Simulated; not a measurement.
## HfBrN, a database entry at a rescaled volume

```
Br N Hf
1.0
     4.08978    0.00000    0.00000
     0.00000    3.53778    0.00000
     0.00000    0.00000    8.58788
Br N Hf
2 2 2
Cartesian
  1.0224 0.8844 2.9139
  3.0673 2.6533 5.6740
  1.0224 0.8844 8.2358
  3.0673 2.6533 0.3521
  1.0224 2.6533 0.8588
  3.0673 0.8844 7.7291
```

Single point with PBEsol, no spin polarisation. Cutoff 420 eV, PAW datasets, 6×7×3 Γ-centred k mesh, fermi-dirac filling (width 0.1 eV).

**Forces.** The largest is on N3 (and as large on other atoms): 0.43 eV/Å, components (0.00, 0.00, 0.43). It makes 104° with the line to a nearest neighbour, Hf6 at 2.11 Å.
**Electronic structure.** The gap is 1.99 eV, direct at the points sampled.
**Contacts.** N–Hf at 2.11 Å: least valence density 0.74 e/Å³ and ELF 0.29 there. Br–Hf at 2.71 Å: least valence density 0.35 e/Å³ and ELF 0.26 there. Both are smooth PAW fields, read partly inside the augmentation spheres.
**Formation energy.** -1.72 eV an atom against the elements' usual phases (free molecules for gases, crystals otherwise, with no correction for O₂ or N₂), so it is bound against them; other compounds may still compete. Relaxing would lower it.
**Stress.** The pressure is 0.2 GPa (compression positive), so with the atoms held at these fractions the cell is close to zero pressure. The principal stresses -0.8, -0.2, 1.6 GPa differ, so its shape would change too.
**Band edges.** Within 0.7 eV of the edges, the states project mainly on N p (79 %) below the gap and on Hf d (84 %) above it.
**Charges.** Bader charges in e: Hf +2.27, Br -0.61, N -1.66. In the mean Hf gives up most and N takes most.

Origin: a database entry at a rescaled volume.

Run time: the run behind this (6 atoms in its input) needed 78 s (wall time) on one thread (processor not recorded). The program was a development build.
